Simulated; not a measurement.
# EuCo2P2 (I4/mmm): settings compared

One crystal, EuCo2P2, is run at these levels: BLYP+D4, PBE, RPBE; tasks: relaxation of cell and atoms, single point.

All numbers are computed with an electronic-structure code; they aren't measurements. Logs are shortened: lines on timing, memory, paths and dates and some standing lists are left out, and cuts for length are marked.

### 1 Starting point

It takes space group I4/mmm (No. 139, tetragonal). The conventional cell has a = 3.782 Å, b = 3.782 Å, c = 10.870 Å, α = 90.00°, β = 90.00°, γ = 90.00°. Eu (site symmetry 4/mmm) is surrounded by 8 P at 3.12 Å and 8 Co at 3.31 Å. Around Co (site symmetry -4m2) lie 4 P at 2.19 Å. P (site symmetry 4mm) has 4 Co at 2.19 Å as nearest neighbours.

The cell is a database's computed one.

### 2 Relaxation of cell and atoms, BLYP+D4, collinear spin, ferromagnetic start

The input, input.yaml:

```yaml
crystal:
  lattice:
    - [-1.8907567861, 1.8907567861, 5.4349555715]
    - [1.8907567861, -1.8907567861, 5.4349555715]
    - [1.8907567861, 1.8907567861, -5.4349555715]
  atoms:
    - { symbol: Eu, position: [0.0, 0.0, 0.0], spin: 7.0 }
    - { symbol: Co, position: [0.25, 0.75, 0.5], spin: 2.0 }
    - { symbol: Co, position: [0.75, 0.25, 0.5], spin: 2.0 }
    - { symbol: P, position: [0.35210118, 0.35210118, 0.0] }
    - { symbol: P, position: [0.64789882, 0.64789882, 0.0] }
hamiltonian:
  xc: blyp
  pseudopotentials: { kind: paw }
  dispersion: d4
magnetization:
  spin_polarized: true
kpoints:
  mp_grid: { grid: [10, 10, 10] }
scf:
  occupations: { method: fermi_dirac, width: 0.05 }
output:
  forces: true
  stress: true
relax:
  f_tol: 0.01
  max_steps: 40
  cell: { stress_tol: 0.05 }
```

Potentials or basis: built-in PAW.

Command:

```
$ dft run input.yaml --threads 2 --pin off --max-ram 5632MiB --backend cpu --events-out ev --progress --plain --runs-dir out
```

Output:

```text
Warning: RAYON_NUM_THREADS=2 ignored (pool sized by the plan → 2); use --threads N
basis.fft_grid_basis auto: the FFT boxes are laid along the combinations [[1, 0, 1], [0, 1, 1], [0, 0, 1]] of the cell's own vectors, 3.782, 3.782 and 6.057 Å long. The dense box has 27×27×45 points. Along the cell's own vectors, as sized, it would have 45×45×45, 2.78 times as many. Of the 16 symmetry operations that the crystal satisfies within crystal.symmetry.tolerance (time reversal apart; of a slab, those that keep its plane) the dense box along the cell's own vectors carries 16, and the one as laid loses 12 of those. basis.fft_grid_basis: typed keeps the cell's own vectors: state it where this run's energies or levels are differenced outside the engine with another run's, or held beside a run that keeps those vectors.
Engine: dft, x86_64-unknown-linux-gnu
Pseudopotentials: kind: paw
Pseudopotential: Eu, paw, valence charge 17, recommended cutoff 420 eV (normal), Eu.paw
Pseudopotential: Co, paw, valence charge 17, recommended cutoff 420 eV (normal), Co.paw
Pseudopotential: P, paw, valence charge 5, recommended cutoff 420 eV (normal), P.paw
Functional definition: BLYP
  parameter beta = 0.0042
  parameter a = 0.04918
  parameter b = 0.132
  parameter c = 0.2533
  parameter d = 0.349
  exchange = b88_x(beta = beta)
  correlation = lyp_c(a = a, b = b, c = c, d = d)
Crystal: 5 atoms, lattice volume = 77.719 Å³
Basis set: ecut = 420 eV, 1503 PW (Γ), FFT grids on a1+a3, a2+a3, a3, exchange–correlation on 54×54×90 points (8 copies of the dense FFT grid, shifted against one another)
Bands: 44, of which v1, the nominal top of the filled ones, is band 31 counted from 1 (30 counted from 0)
Symmetry: 16 space group operations
Space group: I4/mmm (ITA 139), of the structure as read, at distance tolerance 4.3e-5 Å
Magnetic group: BNS 139.531 (UNI 1191), of the structure as read, at distance tolerance 4.3e-5 Å
k-points: 102 of 1000
Non-local potential: Eu, projectors of the file, l = 0: 3, l = 1: 2, l = 2: 2, l = 3: 3
Non-local potential: Co, projectors of the file, l = 0: 3, l = 1: 2, l = 2: 3, l = 3: 1
Non-local potential: P, projectors of the file, l = 0: 2, l = 1: 2, l = 2: 2
PAW form: soft (Blöchl's): semilocal exchange-correlation on the pseudo side does not see the compensation charge
PAW frozen core: Eu, regenerated for the run's functional, and the local potential with it (the file was generated under x = pbe(κ = 0.804, μ = 0.2195149727645171), c = pbe(β = 0.06672455060314922))
PAW frozen core: Co, regenerated for the run's functional, and the local potential with it (the file was generated under x = pbe(κ = 0.804, μ = 0.2195149727645171), c = pbe(β = 0.06672455060314922))
PAW frozen core: P, regenerated for the run's functional, and the local potential with it (the file was generated under x = pbe(κ = 0.804, μ = 0.2195149727645171), c = pbe(β = 0.06672455060314922))
PAW one-centre angular grid: Eu, 590 points (default); XC on 64 Gauss nodes
PAW one-centre angular grid: Co, 590 points (default); XC on 64 Gauss nodes
PAW one-centre angular grid: P, 110 points (default); XC on 64 Gauss nodes
Initial density: superposition of atomic densities (chi_scale 0.1, normalization cell)
Starting moments: Σ|m| = 11 μB on 3 of 5 sites
Initial wavefunctions: pseudopotential atomic-orbital guess
Functional: x = b88, c = lyp
SCF iter   1: F=—  HF=-20578.925160 eV  |F-HF|=—  |Δ(HF+E_count)|=         —  Δρ=4.68e-2 (↑4.68e-2 ↓2.71e-2)  dr2=2.16e0  dr2_m=4.94e-1  M=9.688 μB ∫|m|=9.939 μB  β_m=0.30  ethr=3.10e-3  ⟨swp⟩=6.4  Hψ=37762  notcnv=0  defer=15
Mixer restart at iter 1: flushing history
preconditioner: auto → Kerker (q_TF=auto, 2.620 Å⁻¹)  [metal: Δε(μ)=0.003 eV  Ē_g=9.580 eV  σ=0.050 eV  W_gap=0.01  n_scr=32 (ndim 8)  ℏωp=27.6 eV  f_vac=0.000  D(μ)=7.57/eV (n_scr^D=110)]
spin=Collinear: Kerker preconditioning applied to the charge; magnetization (m = ρ↑ − ρ↓) channel mixes plain (no charge-response kernel on spin).
SCF iter   2: F=—  HF=-20578.957713 eV  |F-HF|=—  |Δ(HF+E_count)|=   3.26e-2  Δρ=3.71e-2 (↑2.34e-2 ↓3.71e-2)  dr2=1.59e0  dr2_m=5.25e-1  M=9.343 μB ∫|m|=9.613 μB  β_m=0.42  ethr=3.10e-3  ⟨swp⟩=2.3  Hψ=13270  notcnv=0  defer=602
SCF iter   3: F=—  HF=-20580.679350 eV  |F-HF|=—  |Δ(HF+E_count)|=    1.72e0  Δρ=4.29e-2 (↑2.00e-2 ↓4.29e-2)  dr2=1.82e0  dr2_m=6.15e-1  M=9.022 μB ∫|m|=9.308 μB  β_m=0.25  ethr=2.61e-3  ⟨swp⟩=2.0  Hψ=10931  notcnv=0  defer=609
SCF iter   4: F=—  HF=-20581.497615 eV  |F-HF|=—  |Δ(HF+E_count)|=   8.18e-1  Δρ=3.38e-2 (↑2.24e-2 ↓3.38e-2)  dr2=1.16e0  dr2_m=4.98e-1  M=8.868 μB ∫|m|=9.149 μB  β_m=0.14  ethr=2.61e-3  ⟨swp⟩=2.0  Hψ=11796  notcnv=0  defer=618
SCF iter   5: F=—  HF=-20581.944170 eV  |F-HF|=—  |Δ(HF+E_count)|=   4.47e-1  Δρ=2.88e-2 (↑2.88e-2 ↓1.64e-2)  dr2=5.87e-1  dr2_m=2.78e-1  M=8.773 μB ∫|m|=9.030 μB  β_m=0.40  ethr=1.89e-3  ⟨swp⟩=2.0  Hψ=12582  notcnv=0  defer=655
SCF iter   6: F=—  HF=-20582.912604 eV  |F-HF|=—  |Δ(HF+E_count)|=   9.68e-1  Δρ=2.22e-2 (↑2.22e-2 ↓1.14e-2)  dr2=6.46e-1  dr2_m=5.49e-2  M=8.190 μB ∫|m|=8.408 μB  β_m=0.69  ethr=9.62e-4  ⟨swp⟩=3.0  Hψ=15762  notcnv=0  defer=661
[... 120 lines left out ...]
SCF iter   3: F=—  HF=-20583.312181 eV  |F-HF|=—  |Δ(HF+E_count)|=   1.43e-4  Δρ=1.28e-5 (↑1.08e-5 ↓1.28e-5)  dr2=1.41e-7  dr2_m=5.78e-9  M=7.427 μB ∫|m|=7.564 μB  β_m=0.53  ethr=9.66e-10  ⟨swp⟩=2.0  Hψ=13684  notcnv=0
SCF iter   4: F=—  HF=-20583.312181 eV  |F-HF|=—  |Δ(HF+E_count)|=   6.83e-7  Δρ=5.01e-6 (↑3.36e-6 ↓5.01e-6)  dr2=7.41e-9  dr2_m=3.84e-9  M=7.427 μB ∫|m|=7.564 μB  β_m=0.77  ethr=2.32e-10  ⟨swp⟩=2.2  Hψ=13881  notcnv=0
SCF iter   5: F=—  HF=-20583.312181 eV  |F-HF|=—  |Δ(HF+E_count)|=   1.69e-7  Δρ=2.13e-6 (↑2.13e-6 ↓1.76e-6)  dr2=9.38e-9  dr2_m=8.35e-11  M=7.427 μB ∫|m|=7.564 μB  β_m=0.81  ethr=1.21e-11  ⟨swp⟩=2.0  Hψ=15306  notcnv=0
SCF iter   6: F=—  HF=-20583.312181 eV  |F-HF|=—  |Δ(HF+E_count)|=   3.83e-8  Δρ=1.57e-6 (↑1.57e-6 ↓6.78e-7)  dr2=2.83e-9  dr2_m=4.11e-10  M=7.427 μB ∫|m|=7.564 μB  β_m=0.68  ethr=1.21e-11  ⟨swp⟩=2.1  Hψ=12492  notcnv=0
SCF iter   7: F=—  HF=-20583.312190 eV  |F-HF|=—  |Δ(HF+E_count)|=   8.82e-6  Δρ=5.70e-7 (↑4.70e-7 ↓5.70e-7)  dr2=1.08e-9  dr2_m=2.91e-11  M=7.427 μB ∫|m|=7.564 μB  β_m=0.84  ethr=4.64e-12  ⟨swp⟩=2.0  Hψ=13849  notcnv=0
SCF iter   8: F=—  HF=-20583.312190 eV  |F-HF|=—  |Δ(HF+E_count)|=  4.80e-10  Δρ=5.35e-7 (↑5.35e-7 ↓3.59e-7)  dr2=3.50e-10  dr2_m=1.01e-11  M=7.427 μB ∫|m|=7.564 μB  β_m=0.91  ethr=1.77e-12  ⟨swp⟩=2.6  Hψ=16797  notcnv=0
SCF iter   9: F=—  HF=-20583.312190 eV  |F-HF|=—  |Δ(HF+E_count)|=  3.35e-10  Δρ=3.27e-7 (↑3.27e-7 ↓1.35e-7)  dr2=1.01e-10  dr2_m=7.88e-12  M=7.427 μB ∫|m|=7.564 μB  β_m=0.96  ethr=1.00e-12  ⟨swp⟩=2.0  Hψ=12220  notcnv=0
SCF iter  10: F=—  HF=-20583.312190 eV  |F-HF|=—  |Δ(HF+E_count)|=  4.00e-11  Δρ=1.34e-7 (↑1.34e-7 ↓4.37e-8)  dr2=2.26e-11  dr2_m=1.80e-12  M=7.427 μB ∫|m|=7.564 μB  β_m=0.98  ethr=1.00e-12  ⟨swp⟩=1.4  Hψ=9220  notcnv=0
SCF iter  11: F=—  HF=-20583.312190 eV  |F-HF|=—  |Δ(HF+E_count)|=  3.64e-12  Δρ=2.45e-7 (↑2.45e-7 ↓4.30e-8)  dr2=6.35e-11  dr2_m=9.12e-12  M=7.427 μB ∫|m|=7.564 μB  β_m=0.99  ethr=1.00e-12  ⟨swp⟩=1.0  Hψ=8983  notcnv=0
SCF iter  12: F=-20583.312190 eV  HF=-20583.312190 eV  |F-HF|=7.28e-12  |Δ(HF+E_count)|=    0.00e0  Δρ=8.32e-8 (↑8.32e-8 ↓3.81e-8)  dr2=1.13e-11  dr2_m=4.27e-13  M=7.427 μB ∫|m|=7.564 μB  ethr=1.00e-12  ⟨swp⟩=2.7  Hψ=25938  notcnv=0
SCF 7 converged in 12 iterations: F = -20583.312190 eV  dr2 = 1.13e-11
relax step   7: F+E_penalty+E_count = -20583.31219027 eV  Δ(F+E_penalty+E_count) = -3.431e-5 eV  max|allowed force component| = 1.305e-4 eV/Å  Δτ_max = 0.0000 Å  P = -0.001 GPa  Ω = 77.134 Å³  stress off target by 4.17e-2 GPa  SCF on the basis re-selected at this cell (its energy is not comparable with the rows above)  (12 SCF iters)
basis re-selected at this cell: Δ(F+E_penalty+E_count) = -3.431e-5 eV, ΔP = +0.004 GPa vs the last step (what re-selecting the basis moved, of the pressure what is left beyond the Pulay correction that the steps carried, after the strain that the cell walked since its last selection, with what the two solves' SCF thresholds leave and, on support functions, any second-order correction that the steps lacked; it is no measure of the basis error at this ecutwfc). The dense FFT grid was sized anew with the basis: this SCF ran on 25×25×45 points, the steps before it on 27×27×45, so part of this shift can come from that change (see relax.cell in the input reference). This SCF's stress stands 4.17e-2 GPa from its target on what of the cell is left free (relax.cell.stress_tol is 5.00e-2 GPa) and its largest allowed force component is 1.30e-4 eV/Å (relax.f_tol is 1.00e-2 eV/Å): within both
SCF converged after 12 iterations
Magnetization: 7.4269 μB (34.2135 up, 26.7865 down)
Absolute magnetization: 7.5645 μB (∫|ρ↑−ρ↓|, with the PAW one-centre terms)
Spin contamination: 0.0731 ħ² per cell (⟨S²⟩ above its minimum at these occupations)
Per-site moments (μB) at R_I (Å): [(6.670275284653341, 1.2684610551149735), (0.29933195002227964, 0.9118043752872435), (0.29933195002227947, 0.9118043752872435), (-0.015305994684273424, 0.9118043752872435), (-0.015305994684272928, 0.9118043752872439)]
Free energy (F): -20583.312190 eV
Harris-Foulkes:  -20583.312190 eV  (|F-HF|=7.28e-12)
Internal energy: -20583.275477 eV  (E = F + TS)
E sigma→0 (E₀):  -20583.293834 eV
Entropy (-TS):   -0.036713 eV (-7.343 meV/atom)
Fermi energy:    15.095851 eV
--- Per-component energies (eV) ---
  E_band       = -478.279341
  E_kinetic    = 1421.195133
  E_local      = -9852.177374  (includes V_loc(G=0)·N_el)
  E_nonlocal   = 1441.957992
  E_hartree    = 4228.032854
  E_xc         = -617.769164
  E_vxc        = -732.693494  (∫ρ·V_xc dr)
  E_paw        = -10611.564115  (= ΣΔE_a)
  E_vpaw       = -1212.627081  (= ΣTr[D̂ρ^β])
  E_aug_tail   = 0.000129  (compensation charges beyond the density's cutoff)
  E_ewald      = -6589.245183
  E_disp       = -3.900753  (pairwise vdW)
  E_core_change = 0.195004  (= ΣΔE_core)
  E_smearing   = -0.036713  (= −TS)
  E_closure    = 0.000000  (closes the sum)
  Σ components = -20583.312190   (vs F -20583.312190, Δ=0.00e0)
--- Forces (eV/Å), atoms counted from 1 ---
  atom   1  Eu     0.00000000     0.00000000    -0.00000000
  atom   2  Co     0.00000000     0.00000000     0.00000000
  atom   3  Co    -0.00000000     0.00000000     0.00000000
  atom   4  P      0.00000000     0.00000000     0.00013048
  atom   5  P      0.00000000    -0.00000000    -0.00013048
  max |Σ_I F_I| component: 6.94e-18 eV/Å
--- Stress (GPa, compression-positive) ---
       -0.022428      -0.000000       0.000000
       -0.000000      -0.022428       0.000000
       -0.000000       0.000000       0.041732
  P = ⅓ Tr σ = -0.0010 GPa (-0.010 kbar)
--- Relaxed structure (6 steps of the walk, 6 accepted, 1 SCFs on fresh bases) ---
  F+E_penalty+E_count = -20583.31219027 eV   max|allowed force component| = 1.305e-4 eV/Å   (the final SCF, on the basis selected at the relaxed cell)
  cell:  # Å, volume = 77.1342 Å³
    - [-1.8601026754600896, 1.8601026754600896, 5.573310929530681]
    - [1.8601026754600896, -1.8601026754600896, 5.573310929530681]
    - [1.8601026754600896, 1.8601026754600896, -5.573310929530681]
  atoms:
    - { symbol: Eu, position: [-1.1969211062230803e-20, -1.1969211062230688e-20, -5.87686003886977e-35] }
    - { symbol: Co, position: [0.24999999999999997, 0.7500000000000001, 0.5000000000000001] }
    - { symbol: Co, position: [0.7500000000000001, 0.24999999999999997, 0.5000000000000001] }
    - { symbol: P, position: [0.35713284175966725, 0.35713284175966725, 1.6685254997999296e-34] }
    - { symbol: P, position: [0.6428671582403327, 0.6428671582403327, 2.5567176163348353e-34] }
```

Run time: 99 s. Hardware: 2 threads of AMD EPYC 9R14 (Zen 4), shared host; peak memory 1 GiB.

What came out:

- Free energy: -20583.3122 eV
- Relaxed volume: 15.43 Å³/atom
- Relaxed cell: a = 6.163 Å, b = 6.163 Å, c = 6.163 Å, α = 144.87°, β = 144.87°, γ = 50.53°
- Space group after relaxing (to 0.05 Å): I4/mmm (No. 139)
- Energy gained by relaxing: 10.2 meV/atom
- Ionic steps: 7
- Pressure after relaxing: 0.0 GPa
- Net moment: 7.43 μB per cell
- Absolute moment: 7.56 μB per cell
- Site moments: Eu +6.67; Co +0.30; P -0.02 μB

The path:
| step | energy change (eV) | largest force (eV/Å) | volume (Å³) |
| --- | --- | --- | --- |
| 1 | 0.0000 | 0.7318 | 77.72 |
| 2 | -0.0399 | 0.1948 | 76.11 |
| 3 | -0.0481 | 0.0058 | 76.75 |
| 4 | -0.0503 | 0.0337 | 77.19 |
| 5 | -0.0508 | 0.0140 | 77.20 |
| 6 | -0.0509 | 0.0003 | 77.13 |
| 7 | -0.0509 | 0.0001 | 77.13 |

Final structure:
```
Eu Co P
1.0
    -1.86010    1.86010    5.57331
     1.86010   -1.86010    5.57331
     1.86010    1.86010   -5.57331
Eu Co P
1 2 2
Cartesian
  0.0000 0.0000 0.0000
  1.8601 0.0000 2.7867
  0.0000 1.8601 2.7867
  0.0000 0.0000 3.9808
  0.0000 0.0000 7.1658
```

Caveat: the plane-wave basis is chosen anew once the cell has moved, so the energies of steps on either side of that aren't comparable; spin-orbit coupling is left out, which moves the levels of the heavy elements; without U or exact exchange the f levels are misplaced, which can close gaps and shift moments and volumes; the PAW data sets come from PBE, with cores solved anew for the run's functional, which leaves a small shift of forces and pressure.

(Part 1 of 2 ends here.)
